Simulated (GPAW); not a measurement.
A run of GPAW 26.7.0 is set up as follows.

The input run.py:

```python
from ase import Atoms
from ase.dft.bandgap import bandgap
from ase.io import write
from ase.units import GPa
from gpaw import GPAW, PW

atoms = Atoms(['Rh', 'Mn'],
              cell=[[3.044, 0.0, 0.0],
                    [0.0, 3.044, 0.0],
                    [0.0, 0.0, 3.044]],
              scaled_positions=[[0.5, 0.5, 0.5],
                                [0.0, 0.0, 0.0]],
              pbc=True)
atoms.set_initial_magnetic_moments([0.6, 4.0])

calc = GPAW(mode=PW(600),
            xc='LDA',
            kpts={'size': (9, 9, 9), 'gamma': True},
            occupations={'name': 'fermi-dirac', 'width': 0.05},
            nbands=28,
            convergence={'density': 1e-05, 'energy': 1e-05},
            maxiter=150,
            txt='gpaw.txt')
atoms.calc = calc
energy = atoms.get_potential_energy()
forces = atoms.get_forces()
stress = atoms.get_stress()
calc.write('gs.gpw')
write('result.traj', atoms)
print(f'Energy: {energy:.6f} eV')
print('Forces (eV/A):')
print(forces.round(4))
print('Stress (GPa):', (stress / GPa).round(3))
print('Moments:', calc.get_magnetic_moments().round(3))
print('Fermi level:', round(calc.get_fermi_level(), 4), 'eV')
print(f'Gap: {bandgap(calc)[0]:.4f} eV, direct: {bandgap(calc, direct=True)[0]:.4f} eV')

path = atoms.cell.bandpath('GXMGRX,MR', npoints=60, eps=1e-4)
bs_calc = calc.fixed_density(kpts=path, symmetry='off', nbands=39,
                             convergence={'bands': 'CBM+6.0', 'eigenstates': 1e-6}, txt='bands.txt')
bs = bs_calc.band_structure()
bs.write('bs.json')
print(f'Gap on the path: {bandgap(bs_calc)[0]:.4f} eV')
```

Potentials or basis: the program's PAW data sets (release 1.2.1) made for this functional, pw.

Run with:

```sh
$ OMP_NUM_THREADS=1 python run.py
```

**Question.** What does it give for the pressure?

**Answer.** -15.5 GPa.

**Question.** Predict the net moment.

**Answer.** 4.05 μB per cell.

**Question.** Estimate the band gap along the path.

**Answer.** None (metal or under the smearing width).

**Question.** Estimate the site moments.

**Answer.** Rh +0.55; Mn +3.32 μB.

Levels at the corners of the path, in eV from the Fermi level:
Spin up:
```
point  band 15  band 16  band 17  band 18  band 19
    Γ    -1.03     0.29     0.29     0.29     8.44
    X    -2.06    -1.47    -1.07    -0.12     0.94
    M    -0.34     0.43     0.43     0.59     0.59
    Γ    -1.03     0.29     0.29     0.29     8.44
    R    -1.04    -0.27    -0.27     7.64     8.00
    X    -2.06    -1.47    -1.07    -0.12     0.94
    M    -0.34     0.43     0.43     0.59     0.59
    R    -1.04    -0.27    -0.27     7.64     8.00
```
Spin down:
```tsv
point	band 10	band 11	band 12	band 13	band 14	band 15	band 16	band 17
Γ	-4.26	-1.49	-1.49	-1.49	1.38	1.38	2.45	2.45
X	-3.11	-1.91	-1.91	-0.76	-0.26	0.66	0.66	1.47
M	-2.76	-2.76	0.21	0.73	0.94	0.94	1.62	2.32
Γ	-4.26	-1.49	-1.49	-1.49	1.38	1.38	2.45	2.45
R	-3.66	-0.91	-0.91	-0.91	0.28	0.28	2.37	2.37
X	-3.11	-1.91	-1.91	-0.76	-0.26	0.66	0.66	1.47
M	-2.76	-2.76	0.21	0.73	0.94	0.94	1.62	2.32
R	-3.66	-0.91	-0.91	-0.91	0.28	0.28	2.37	2.37
```

Timing: the LDA band structure behind this (2 atoms in its input) took 86 s of wall time on one thread of Arm Neoverse V1. The host was shared with other jobs.
